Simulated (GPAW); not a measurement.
Crystal: Li.

```
Li
1.0
    -1.75465    1.75465    1.75465
     1.75465   -1.75465    1.75465
     1.75465    1.75465   -1.75465
Li
1
Direct
  0.00000 0.00000 0.00000
```

* Program: GPAW 26.7.0
* Task: relaxation of cell and atoms
* Functional: PBEsol
* Dispersion: D3(BJ)
* Potentials or basis: PAW data sets generated in the run's folder for this functional
* Cutoff: 800 eV
* Basis: pw
* k mesh: 11 × 11 × 11
* Occupations: fermi-dirac, width 0.05 eV
* Spin: no spin polarisation

At the start: pressure -1.9 GPa; volume 21.61 Å³/atom.

How do energy, volume and symmetry change on relaxing?

Over 3 steps the energy falls by 20.0 meV/atom and the volume is 18.18 Å³/atom (-15.9 %); space group Im-3m (No. 229, to 0.05 Å).

Step by step:
```
step  energy change (eV)  largest force (eV/Å)  pressure (GPa)  volume (Å³)
   1              0.0000                0.0000           -1.87        21.61
   2             -0.0026                0.0000           -1.77        21.38
   3             -0.0200                0.0000            0.28        18.18
```

Final structure:
```xyz
1
Lattice="-1.6565 1.6565 1.6565 1.6565 -1.6565 1.6565 1.6565 1.6565 -1.6565" Properties=species:S:1:pos:R:3 pbc="T T T"
Li    0.0000    0.0000    0.0000
```

The cell as given is a measured one (21.61 Å³/atom); PBEsol+D3(BJ) puts the equilibrium volume -15.9 % from it, thermal expansion not counted.

Caveat: the real-space grid changes only in steps as the cell moves; the volume moved by over 15 % at a fixed basis, so the end points are rough; the volume moved by -16 % from the deposited cell, more than functionals usually miss; pairwise dispersion overbinds metals, which lowers pressure and volume.

Cost: the PBEsol+D3(BJ) cell relaxation behind this needed 15 s of wall time on one thread of Arm Neoverse V1. The host was shared with other jobs.
